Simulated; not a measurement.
# Strain and the gap of CaCd2As2 (P-3m1)

CaCd2As2 (started from an entry of an open crystallographic database), relaxed with r2SCAN in a PAW code. Space group P-3m1 (No. 164), trigonal; conventional cell a = 4.409 Å, c = 7.192 Å, 24.21 Å³ an atom. Ca is surrounded by 6 As at 3.06 Å; Cd is surrounded by 4 As at 2.71–2.85 Å; As is surrounded by 4 Cd at 2.71–2.85 Å and 3 Ca at 3.06 Å.

The axes x, y and z are those of this cell:
```
CELL_PARAMETERS angstrom
4.40883 0.00000 0.00000
-2.20442 3.81816 0.00000
0.00000 0.00000 7.19209
ATOMIC_POSITIONS crystal
Ca 0.00000 0.00000 0.00000
Cd 0.33333 0.66667 0.63364
Cd 0.66667 0.33333 0.36636
As 0.33333 0.66667 0.23736
As 0.66667 0.33333 0.76264
```

Unstrained: The r2SCAN gap is direct at Γ: 0.768 eV. The HSE06 gap is direct at Γ: 0.962 eV. Meshes: r2SCAN 6×6×4, HSE06 6×6×2. Strains are changes of length per length, and xy shears are angles. After each strain the atoms were relaxed again with r2SCAN within the symmetry that the strain leaves, so tilts or polar shifts that break it weren't tested; points keep the names that they have in the unstrained zone. The values are computed, spin-unpolarised, and not measurements.

Changes of the least gap in eV (an overlap counts as a negative gap):
```csv
strain,volume change (%),space group,r2SCAN,HSE06,"energy rise, r2SCAN (meV/atom)"
uniaxial +5.79 % along y,+5.8,C2/m,-0.340,-0.365,25.2
"xy shear, engineering strain (angle) +5.09 %",-0.1,P-1,-0.174,-0.175,7.0
uniaxial +1.53 % along z,+1.5,P-3m1,-0.065,-0.071,1.5
```

Uniaxial +5.79 % along y, other directions held. HSE06: the gap goes from 0.962 to 0.597 eV (-0.365 eV); with r2SCAN the top three valence levels at Γ, grouped 2+1 from the top over 143 meV, become 1+1+1 over 328 meV. Stress change with r2SCAN, compression positive: xx -1.74, yy -5.43, zz -1.44, yz +0.20 GPa.

Xy shear, engineering strain (angle) +5.09 %. HSE06: the gap goes from 0.962 to 0.787 eV (-0.175 eV); with r2SCAN the top three valence levels at Γ, grouped 2+1 from the top over 143 meV, become 1+1+1 over 354 meV. Stress change with r2SCAN, compression positive: xx +0.03, yy +0.10, zz +0.04, xy -1.82, yz -0.03 GPa.

Uniaxial +1.53 % along z, other directions held. HSE06: the gap goes from 0.962 to 0.891 eV (-0.071 eV); with r2SCAN the top three valence levels at Γ, grouped 2+1 from the top over 143 meV, become 2+1 over 194 meV. Stress change with r2SCAN, compression positive: xx -0.43, yy -0.43, zz -1.32 GPa.

The runs are scalar-relativistic, without spin-orbit coupling.

The meshes of the hybrids are coarse, so their gaps aren't converged to the digits shown.

The splittings at Γ are without spin-orbit coupling, which regroups them where it is of like size or larger.

Wall time of the runs with 5 atoms in the input: r2SCAN single point (4 runs), 6.6 to 21 s each; HSE06 single point (4 runs), 90 s to 2.7 min each. They ran on 4 threads of Arm Neoverse V1. Launch command: `dft run input.yaml --threads 4 --pin off --max-ram 4608MiB --backend cpu --events-out ev --progress --plain --runs-dir out`. This isn't a like-for-like benchmark. The hosts were shared, so the times are rough. The program was a development build.
